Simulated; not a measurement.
SnSe2: stable or not

It was relaxed at this level from a cell as deposited in COD.

All numbers below come from an electronic-structure code, DFT PBE, scalar-relativistic, plane waves, PAW. Settings of the last relaxation (3-atom cell): 420 eV, 12×12×4 k points, Gaussian smearing of 0.02 eV, no spin polarisation.

```cif
data_structure
_symmetry_space_group_name_H-M 'P-3m1'
_symmetry_Int_Tables_number 164
_cell_length_a 3.8717
_cell_length_b 3.8717
_cell_length_c 6.9881
_cell_angle_alpha 90.000
_cell_angle_beta 90.000
_cell_angle_gamma 120.000
_cell_volume 90.72
loop_
_atom_site_label
_atom_site_type_symbol
_atom_site_symmetry_multiplicity
_atom_site_Wyckoff_symbol
_atom_site_fract_x
_atom_site_fract_y
_atom_site_fract_z
_atom_site_occupancy
Sn1 Sn 1 a 0.00000 0.00000 0.00000 1
Se1 Se 2 d 0.33333 0.66667 0.22815 1
```

Energies over the elements count from the elements' standard structures at the same level, with no fitted energy shifts. The references include grey tin.

**Question.** These tests were run: energy against the elements; phonons on a 2×2×1 q mesh. What do they show?

**Answer.**

```json
{"test": "energy against the elements", "result": "−0.342 eV/atom"}
{"test": "phonons on a 2×2×1 q mesh", "result": "no imaginary mode on the mesh"}
```

It fails none of these tests. Competing phases weren't compared here.

No dispersion correction is applied, so the spacing and binding between layers, chains or molecules are poorly described. The reference form of Se is held partly by dispersion forces, which this level lacks. The run for the phonons used a 12×12×4 k mesh.

Wall times, where recorded: PBE single point (3 atoms), 2.9 s; PBE cell relaxation (2 runs, 3 atoms), 23 to 79 s each; PBE phonon run, 12 min. They ran on one thread of Arm Neoverse V2. Launch command: `dft run input.yaml --threads 1 --pin off --max-ram 2560MiB --backend cpu --events-out ev --progress --plain --runs-dir out`. The times give a sense of scale, and aren't a controlled comparison. The hosts were shared with other jobs. The program was a development build.
